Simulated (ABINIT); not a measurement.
# EuF2 (Fm-3m) in ABINIT: single point with PBEsol

Aim: the single point of EuF2 with PBEsol.

Program: ABINIT 10.8.3 (patched build). These are calculated values, not measurements. Logs are shortened: lines on timing, memory, paths and dates and some standing lists are left out, and cuts for length are marked. The log counts tension as positive stress, the text compression.

## 1. Starting point

The structure is cubic, space group Fm-3m (No. 225). The conventional cell has a = 5.796 Å, b = 5.796 Å, c = 5.796 Å, α = 90.00°, β = 90.00°, γ = 90.00°. Around Eu (site symmetry m-3m) lie 8 F at 2.51 Å. Around F (site symmetry -43m) lie 4 Eu at 2.51 Å.

## 2. Single point, PBEsol, collinear spin, ferromagnetic start

run.abi reads:

```
pp_dirpath "./"
pseudos "Eu.GGA_PBE-JTH.xml, F.GGA_PBE-JTH.xml"

acell 4.0983909038 4.0983909038 4.0983909038 Angstrom
rprim
     0.0000000000     0.7071067812     0.7071067812
     0.7071067812     0.0000000000     0.7071067812
     0.7071067812     0.7071067812     0.0000000000
ntypat 2
znucl 63 9
natom 3
typat 1 2 2
xcart
     0.0000000000     0.0000000000     0.0000000000
     4.3470000000     4.3470000000     4.3470000000
     1.4490000000     1.4490000000     1.4490000000 Angstrom

ecut 19.0
pawecutdg 38.0
pawxcdev 0

kptopt 1
ngkpt 6 6 6
nshiftk 1
shiftk 0.0 0.0 0.0

ixc -116133

nband 25
occopt 3
tsmear 0.05 eV

nsppol 2
spinat
     0.0000000000     0.0000000000     7.0000000000
     0.0000000000     0.0000000000     0.0000000000
     0.0000000000     0.0000000000     0.0000000000

nstep 100
tolvrs 1.0e-9

iomode 3
prtwf 0
prtden 0
prteig 0
prtebands 0
enunit 2
prtvol 2
```

Potentials or basis: JTH PAW PBE v2.0.

Command:

```console
$ abinit run.abi > log 2>&1
```

run.abo:

```text
.Version 10.8.3 of ABINIT
 Symmetries : space group Fm -3 m (#225); Bravais cF (face-center cubic)
================================================================================
 Values of the parameters that define the memory need of the present run
     intxc =       0    ionmov =       0      iscf =      17    lmnmax =      32
     lnmax =       8     mgfft =      32  mpssoang =       4    mqgrid =    3001
     natom =       3  nloc_mem =       2    nspden =       2   nspinor =       1
    nsppol =       2      nsym =      48    n1xccc =       1    ntypat =       2
    occopt =       3   xclevel =       2
       mpw =        1315          nfft =       32768          nkpt =          16
 PAW method is used; the additional fine FFT grid is defined by:
   mgfftf=        45    nfftf =     91125
================================================================================
================================================================================

--------------------------------------------------------------------------------
------------- Echo of variables that govern the present computation ------------
--------------------------------------------------------------------------------
 -outvars: echo values of preprocessed input variables --------
            acell      7.7448363651E+00  7.7448363651E+00  7.7448363651E+00 Bohr
              amu      1.51965000E+02  1.89984032E+01
             ecut      1.90000000E+01 Hartree
           enunit           2
              ixc     -116133
         kptrlatt        6    0    0      0    6    0      0    0    6
          kptrlen      4.64690182E+01
            natom           3
            nband          25
            ngfft          32      32      32
          ngfftdg          45      45      45
             nkpt          16
           nspden           2
           nsppol           2
            nstep         100
             nsym          48
           ntypat           2
           occopt           3
        pawecutdg      3.80000000E+01 Hartree
         pawxcdev           0
           prtden           0
        prtebands           0
           prteig           0
           prtvol           2
            prtwf           0
            rprim      0.0000000000E+00  7.0710678120E-01  7.0710678120E-01
                       7.0710678120E-01  0.0000000000E+00  7.0710678120E-01
                       7.0710678120E-01  7.0710678120E-01  0.0000000000E+00
          spgroup         225
           spinat      0.0000000000E+00  0.0000000000E+00  7.0000000000E+00
                       0.0000000000E+00  0.0000000000E+00  0.0000000000E+00
                       0.0000000000E+00  0.0000000000E+00  0.0000000000E+00
           tolvrs      1.00000000E-09
           tsmear      1.83746611E-03 Hartree
            typat      1  2  2
           useylm           1
           xangst      0.0000000000E+00  0.0000000000E+00  0.0000000000E+00
                       4.3470000001E+00  4.3470000001E+00  4.3470000001E+00
                       1.4490000000E+00  1.4490000000E+00  1.4490000000E+00
            xcart      0.0000000000E+00  0.0000000000E+00  0.0000000000E+00
                       8.2146394696E+00  8.2146394696E+00  8.2146394696E+00
                       2.7382131565E+00  2.7382131565E+00  2.7382131565E+00
             xred      0.0000000000E+00  0.0000000000E+00  0.0000000000E+00
                       7.5000000000E-01  7.5000000000E-01  7.5000000000E-01
                       2.5000000000E-01  2.5000000000E-01  2.5000000000E-01
            znucl       63.00000    9.00000

================================================================================

 chkinp: Checking input parameters for consistency.

================================================================================
== DATASET  1 ==================================================================

--- !DatasetInfo
iteration_state: {dtset: 1, }
dimensions: {natom: 3, nkpt: 16, mband: 25, nsppol: 2, nspinor: 1, nspden: 2, mpw: 1315, }
cutoff_energies: {ecut:  19.0, pawecutdg:  38.0, }
electrons: {nelect:   3.10000000E+01, charge:   0.00000000E+00, occopt:   3.00000000E+00, tsmear:   1.83746611E-03, }
meta: {optdriver: 0, ionmov: 0, optcell: 0, iscf: 17, paral_kgb: 0, }
...

 Real(R)+Recip(G) space primitive vectors, cartesian coordinates (Bohr,Bohr^-1):
 R(1)=  0.0000000  5.4764263  5.4764263  G(1)= -0.0913004  0.0913004  0.0913004
 R(2)=  5.4764263  0.0000000  5.4764263  G(2)=  0.0913004 -0.0913004  0.0913004
 R(3)=  5.4764263  5.4764263  0.0000000  G(3)=  0.0913004  0.0913004 -0.0913004
 Unit cell volume ucvol=  3.2848969E+02 bohr^3
 Angles (23,13,12)=  6.00000000E+01  6.00000000E+01  6.00000000E+01 degrees

 Coarse grid specifications (used for wave-functions):

 getcut: wavevector=  0.0000  0.0000  0.0000  ngfft=  32  32  32
         ecut(hartree)=     19.000   => boxcut(ratio)=   2.10570

[... 649 lines left out ...]
  -3.98117   -2.79600   -2.60775   -2.60775    4.32678    4.33042    4.33042    4.35669
   4.38660    4.38660    4.42403    4.49742    6.70485    6.70485    9.08155    9.37503
   9.37503
 kpt#   3, nband= 25, wtk=  0.03704, kpt=  0.3333  0.0000  0.0000 (reduced coord)
 -37.68932  -21.80135  -21.41437  -16.57754  -16.57754  -16.32779   -3.86069   -3.86069
  -3.44884   -3.21019   -2.77436   -2.77436    4.19978    4.28870    4.28870    4.35939
   4.39550    4.39550    4.45274    5.90333    6.78399    6.78399    8.42393    9.30217
   9.30217
 kpt#   4, nband= 25, wtk=  0.01852, kpt=  0.5000  0.0000  0.0000 (reduced coord)
 -37.68135  -21.79944  -21.51388  -16.59522  -16.59522  -16.25624   -3.72088   -3.72088
[... 48 lines left out ...]
 kpt#  14, nband= 25, wtk=  0.11111, kpt=  0.5000  0.3333  0.1667 (reduced coord)
 -37.67875  -21.82475  -21.51369  -16.64675  -16.52934  -16.26879   -3.96470   -3.79760
  -3.50588   -2.89585   -2.85972   -2.53089    4.19173    4.25538    4.29582    4.33836
   4.35019    4.37116    4.48034    5.56150    7.22578    7.56101    7.75462    9.35619
   9.88238
 kpt#  15, nband= 25, wtk=  0.11111, kpt= -0.3333  0.3333  0.1667 (reduced coord)
 -37.67343  -21.73867  -21.66851  -16.67090  -16.41011  -16.33536   -4.03452   -3.80267
  -3.26654   -3.00703   -2.65610   -2.60394    4.13469    4.26447    4.28124    4.31699
   4.35308    4.36310    4.50159    5.56602    7.25558    7.46296    7.83921    9.36306
  11.21898
 kpt#  16, nband= 25, wtk=  0.05556, kpt= -0.3333  0.5000  0.1667 (reduced coord)
 -37.67080  -21.84016  -21.58740  -16.70599  -16.52119  -16.18867   -4.33634   -3.63741
  -3.21324   -2.89219   -2.67103   -2.48622    4.16196    4.23299    4.27164    4.34119
   4.34478    4.35398    4.51607    5.27447    7.20027    7.60813    8.17288    9.44234
  11.99903
 Eigenvalues (   eV  ) for nkpt=  16  k points, SPIN DOWN:
 kpt#   1, nband= 25, wtk=  0.00463, kpt=  0.0000  0.0000  0.0000 (reduced coord)
 -34.70832  -21.67080  -21.23337  -14.26153  -14.26153  -14.26153   -4.16362   -4.16362
  -4.16362   -2.46457   -2.46457   -2.46457    4.45486    7.69413    7.69413    8.90692
   8.90692    8.90692    9.07504    9.07504    9.07504    9.10014   10.38518   10.38518
  10.38518
 kpt#   2, nband= 25, wtk=  0.03704, kpt=  0.1667  0.0000  0.0000 (reduced coord)
 -34.69626  -21.70307  -21.28160  -14.28764  -14.28764  -14.23423   -4.03707   -4.03707
  -3.88160   -2.72659   -2.53983   -2.53983    5.15061    7.68559    7.68559    8.80376
   8.94211    8.94211    9.06154    9.06154    9.07653    9.07803   10.09102   10.37668
  10.37668
 kpt#   3, nband= 25, wtk=  0.03704, kpt=  0.3333  0.0000  0.0000 (reduced coord)
 -34.67195  -21.73462  -21.41389  -14.33873  -14.33873  -14.16636   -3.77907   -3.77907
  -3.31691   -3.13592   -2.68151   -2.68151    6.48034    7.74358    7.74358    8.49982
   8.90917    8.90917    9.04666    9.04666    9.06788    9.08402    9.64178   10.36309
  10.36309
 kpt#   4, nband= 25, wtk=  0.01852, kpt=  0.5000  0.0000  0.0000 (reduced coord)
 -34.65972  -21.72130  -21.51047  -14.36376  -14.36376  -14.12648   -3.64801   -3.64801
[... 48 lines left out ...]
 kpt#  14, nband= 25, wtk=  0.11111, kpt=  0.5000  0.3333  0.1667 (reduced coord)
 -34.65576  -21.75472  -21.49718  -14.44142  -14.33692  -14.09236   -3.84577   -3.63078
  -3.40541   -2.83886   -2.77251   -2.47497    6.16187    8.11433    8.35835    8.55919
   8.82582    8.85592    9.01242    9.01317    9.04160    9.10585    9.25182   10.49007
  10.98744
 kpt#  15, nband= 25, wtk=  0.11111, kpt= -0.3333  0.3333  0.1667 (reduced coord)
 -34.64761  -21.68025  -21.62803  -14.47521  -14.22526  -14.17620   -3.92816   -3.59770
  -3.18106   -2.89381   -2.61600   -2.54881    6.06742    8.20236    8.33336    8.60901
   8.80165    8.85375    9.01148    9.04425    9.05608    9.08943    9.23295   10.53158
  12.25684
 kpt#  16, nband= 25, wtk=  0.05556, kpt= -0.3333  0.5000  0.1667 (reduced coord)
 -34.64357  -21.76529  -21.56310  -14.52214  -14.34493  -14.01957   -4.20582   -3.43158
  -3.06417   -2.82335   -2.64460   -2.46035    5.82600    8.08813    8.52154    8.70856
   8.80909    8.93445    9.02642    9.04548    9.13154    9.18979    9.23435   10.65219
  12.86295
 Total charge density [el/Bohr^3]
)     Maximum=    1.7804E+00  at reduced coord.    0.7556    0.7556    0.7556
)Next maximum=    1.7804E+00  at reduced coord.    0.7333    0.7556    0.7556
)     Minimum=    1.9151E-03  at reduced coord.    0.5111    0.4889    0.4889
)Next minimum=    1.9151E-03  at reduced coord.    0.4889    0.5111    0.4889
   Integrated=    3.1000E+01
 Spin up density      [el/Bohr^3]
)     Maximum=    1.0664E+00  at reduced coord.    0.0000    0.0000    0.0000
)Next maximum=    1.0490E+00  at reduced coord.    0.0000    0.0222    0.9778
)     Minimum=    1.5682E-03  at reduced coord.    0.5111    0.4889    0.4889
)Next minimum=    1.5682E-03  at reduced coord.    0.4889    0.5111    0.4889
   Integrated=    1.8995E+01
 Spin down density    [el/Bohr^3]
)     Maximum=    8.9137E-01  at reduced coord.    0.7556    0.7556    0.7556
)Next maximum=    8.9137E-01  at reduced coord.    0.7333    0.7556    0.7556
)     Minimum=    3.4694E-04  at reduced coord.    0.5111    0.4889    0.4889
)Next minimum=    3.4694E-04  at reduced coord.    0.4889    0.5111    0.4889
   Integrated=    1.2005E+01
 Magnetization (spin up - spin down) [el/Bohr^3]
)     Maximum=    8.1071E-01  at reduced coord.    0.0000    0.0000    0.0000
)Next maximum=    7.9487E-01  at reduced coord.    0.0000    0.0222    0.9778
)     Minimum=   -2.4749E-03  at reduced coord.    0.2667    0.2667    0.2000
)Next minimum=   -2.4749E-03  at reduced coord.    0.2667    0.2000    0.2667
   Integrated=    6.9909E+00
 Relative magnetization (=zeta, between -1 and 1)
)     Maximum=    6.3768E-01  at reduced coord.    0.4889    0.5111    0.5111
)Next maximum=    6.3768E-01  at reduced coord.    0.5111    0.4889    0.5111
)     Minimum=   -2.6607E-03  at reduced coord.    0.3111    0.3111    0.0444
)Next minimum=   -2.6607E-03  at reduced coord.    0.3333    0.3111    0.0444

--- !EnergyTerms
iteration_state     : {dtset: 1, }
comment             : Components of total free energy in Hartree
kinetic             :  3.03629677089781E+01
hartree             :  3.84255043879607E+01
xc                  : -1.22743630744219E+01
Ewald energy        : -1.03299891105147E+02
psp_core            :  8.70447287005735E+00
local_psp           : -9.79887289121401E+01
PAW spherical_terms : -9.25358676948260E+00
internal            : -1.45323624894195E+02
'-kT*entropy'       : -4.84363294879114E-04
total_energy        : -1.45324109257490E+02
total_energy_eV     : -3.95447046785870E+03
...

--- !EnergyTermsDC
iteration_state     : {dtset: 1, }
comment             : '"Double-counting" decomposition of free energy'
band_energy         : -9.53813694146005E+00
Ewald energy        : -1.03299891105147E+02
psp_core            :  8.70447287005735E+00
xc_dc               : -3.46667602656213E+01
PAW spherical_terms : -6.52330459191486E+00
internal            : -1.45323620034085E+02
'-kT*entropy'       : -4.84363294879114E-04
total_energy_dc     : -1.45324104397380E+02
total_energy_dc_eV  : -3.95447033560838E+03
...

--- !EnergyTermsWithPAWCore
iteration_state     : {dtset: 1, }
comment             : 'Components of total free energy, including PAW core contributions'
Total energy        : -1.10401468227747E+04
Total energy DC     : -1.10401468179146E+04
Total energy (eV)   : -3.00417699406862E+05
Total energy DC (eV): -3.00417699274612E+05
...

 Cartesian components of stress tensor (hartree/bohr^3)
  sigma(1 1)=  6.43455081E-05  sigma(3 2)=  0.00000000E+00
  sigma(2 2)=  6.43455081E-05  sigma(3 1)=  0.00000000E+00
  sigma(3 3)=  6.43455081E-05  sigma(2 1)=  0.00000000E+00

-Cartesian components of stress tensor (GPa)         [Pressure= -1.8931E+00 GPa]
- sigma(1 1)=  1.89311021E+00  sigma(3 2)=  0.00000000E+00
- sigma(2 2)=  1.89311021E+00  sigma(3 1)=  0.00000000E+00
- sigma(3 3)=  1.89311021E+00  sigma(2 1)=  0.00000000E+00

== END DATASET(S) ==============================================================
================================================================================

 -outvars: echo values of variables after computation  --------
            acell      7.7448363651E+00  7.7448363651E+00  7.7448363651E+00 Bohr
           etotal     -1.4532410440E+02
            fcart      3.2010368324E-32 -3.2010368324E-32  3.2010368324E-32
                       3.2010368324E-32 -3.2010368324E-32  3.2010368324E-32
                      -6.4020736649E-32  6.4020736649E-32 -6.4020736649E-32
            rprim      0.0000000000E+00  7.0710678120E-01  7.0710678120E-01
                       7.0710678120E-01  0.0000000000E+00  7.0710678120E-01
                       7.0710678120E-01  7.0710678120E-01  0.0000000000E+00
           strten      6.4345508087E-05  6.4345508087E-05  6.4345508087E-05
                       0.0000000000E+00  0.0000000000E+00  0.0000000000E+00
           xangst      0.0000000000E+00  0.0000000000E+00  0.0000000000E+00
                       4.3470000001E+00  4.3470000001E+00  4.3470000001E+00
                       1.4490000000E+00  1.4490000000E+00  1.4490000000E+00
             xred      0.0000000000E+00  0.0000000000E+00  0.0000000000E+00
                       7.5000000000E-01  7.5000000000E-01  7.5000000000E-01
                       2.5000000000E-01  2.5000000000E-01  2.5000000000E-01
 Calculation completed.
```

Run time: 1.7 min. Hardware: 1 thread of Intel Xeon 6975P-C (Granite Rapids), shared host; peak memory 0.17 GiB.

Results:

| Item | Value |
| --- | --- |
| Free energy | -3954.4703 eV |
| Band gap on the k mesh | none (metal or under the smearing width) |
| Net moment | 6.99 μB per cell |
| Site moments | Eu +6.77; F -0.01 μB |
| Valence electrons inside the program's atomic spheres | Eu 14.59; F 5.67 |

Caveat: the cutoff is too short for stress, so the log's stress isn't used; Libxc's GGAs can fail where the two spin gradients oppose each other; the PAW data sets were made with another functional, which shifts forces and pressure a little; spin-orbit coupling is left out, which moves the levels of the heavy elements; a cell with one magnetic atom can't hold antiferromagnetic order, which such compounds often take; without U or exact exchange the f levels are misplaced, which can close gaps and shift moments and volumes.
